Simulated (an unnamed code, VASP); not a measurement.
# One calculation of TiO, two programs

```
CELL_PARAMETERS angstrom
3.03100 0.00000 0.00000
-1.51550 2.62492 0.00000
0.00000 0.00000 3.23770
ATOMIC_POSITIONS crystal
Ti 0.66667 0.33333 0.00000
O 0.00000 0.00000 0.50000
```

Alike in both runs: task relaxation of cell and atoms; functional PBEsol; k mesh 10 × 10 × 8; occupations fermi-dirac, width 0.05 eV; no spin polarisation.

|  | VASP | unnamed code |
| --- | --- | --- |
| version | VASP 6.6.1 | unnamed code |
| potentials or method | VASP PAW PBE potentials, release 64 (Ti_sv, O) | unnamed-code PAW |
| plane-wave cutoff (eV) | 600 | 420 |
| valence electrons in the cell | 18 | 18 |

```tsv
	VASP	unnamed code	unnamed code less VASP
gap on the k mesh at the Fermi level, each at its own relaxed structure (eV)	none	none	-
relaxed volume (Å³/atom)	9.43	9.41	-0.023
relaxed cell length with the largest relative difference (Å)	2.796	2.793	-0.0032
energy change over the relaxation (meV/atom)	-618	-623	-5.2
```

A gap of «none» marks a metal or a gap that the smearing closes.

Caveats: the volume moved by over 15 %; the volume moved by -27 % from the deposited cell, more than functionals usually miss; semilocal functionals often make such compounds metallic where correlation or magnetic order opens a gap, which also shifts bond lengths; the PAW data sets were made with another functional, which shifts forces and pressure a little (VASP); the plane-wave basis is chosen anew once the cell has moved, so the energies of steps on either side of that aren't comparable (unnamed code); the pressure holds a Pulay correction of +0.7 GPa for the finite cutoff (unnamed code); the PAW data sets come from PBE, with cores solved anew for the run's functional, which leaves a small shift of forces and pressure (unnamed code).

How long it took:

- unnamed code: 25 s of wall time on 2 threads of an Intel Xeon at 2.5 GHz (Skylake/Cascade Lake), started by `dft run input.yaml --threads 2 --pin off --max-ram 5632MiB --backend cpu --events-out ev --progress --plain --runs-dir out`.

Each run was timed once on a shared host, so it is rough. The unnamed code's time covers its whole relaxation, of 10 steps. The unnamed code was a development build. These times show the scale of the cost.
